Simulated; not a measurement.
Level of theory: DFT PBE, scalar-relativistic, plane waves, PAW. Settings: cutoff 420 eV, Γ-centred meshes no coarser than 0.19 Å⁻¹ for metals and 0.3 Å⁻¹ for insulators (2π included), Gaussian smearing.

These are static lattice energies at zero pressure. The comparison covers the computed candidates alone. The k mesh leaves about 4 meV/atom of noise in metals. Spin–orbit coupling is left out. No run is spin-polarised.

5 distinct structures were compared, and 3 of them are shown here.

Which of these relaxed structures of P3Ir is the lowest in energy?
A. Space group Im-3 (No. 204), cubic, a = 8.080 Å. P has 2 P at 2.26–2.35 Å and 2 Ir at 2.36 Å; around Ir lie 6 P at 2.36 Å.
B. Space group R-3m (No. 166), trigonal, a = 6.885 Å, c = 8.860 Å. P has 2 P at 2.20 Å, 1 Ir at 2.38 Å, 1 Ir at 2.61 Å and 2 P at 2.78 Å; Ir is coordinated by 3 P at 2.38 Å and 3 P at 2.61 Å.
C. Space group R-3 (No. 148), trigonal, a = 6.592 Å, c = 12.497 Å. P is coordinated by 2 P at 2.29 Å and 2 Ir at 2.37–2.41 Å; Ir has 6 P at 2.37–2.41 Å.

A. The Im-3 (No. 204) one; the nearest of the others lies 464 meV/atom higher.

Run times: 7 of the runs behind this (PBE cell relaxation) took 5.2 s to 4.3 min of wall time each (median 2.5 min), on 1 to 2 threads of various Arm Neoverse and Intel Xeon processors (where recorded). Some hosts were shared with other jobs. The program was a development build.
